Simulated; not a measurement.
The system is ZnS (Wurtzite-2H).

```
CELL_PARAMETERS angstrom
3.81100 0.00000 0.00000
-1.90550 3.30042 0.00000
0.00000 0.00000 6.23400
ATOMIC_POSITIONS crystal
Zn 0.66667 0.33333 0.50000
Zn 0.33333 0.66667 0.00000
S 0.66667 0.33333 0.88500
S 0.33333 0.66667 0.38500
```

Base run:

- Program: an electronic-structure code
- Functional: LDA
- Potentials or basis: all-electron LAPW, scalar-relativistic
- Cutoff: 265 eV (chosen from the basis error)
- Basis error allowed: 0.002 eV/atom
- k mesh: 8 × 8 × 5
- Occupations: fermi-dirac, width 0.05 eV
- Spin: no spin polarisation

Its results: band gap on the k mesh 1.99 eV, direct; pressure -3.9 GPa; largest force 0.295 eV/Å.

Problem. The run is repeated on the same cell with these changes: functional from LDA to r2SCAN. What comes out?

Solution. Band gap on the k mesh 2.83 eV, direct; pressure 0.2 GPa; largest force 0.318 eV/Å.

r2SCAN gives the wider gap, since meta-GGAs in the generalised Kohn-Sham scheme recover part of the derivative discontinuity.

Wall times with 4 atoms in the input: LDA band structure, 31 s; r2SCAN band structure, 35 s. They ran on 2 threads of Arm Neoverse V1. This isn't a like-for-like benchmark. The hosts were shared, so the times are rough. The program was a development build.
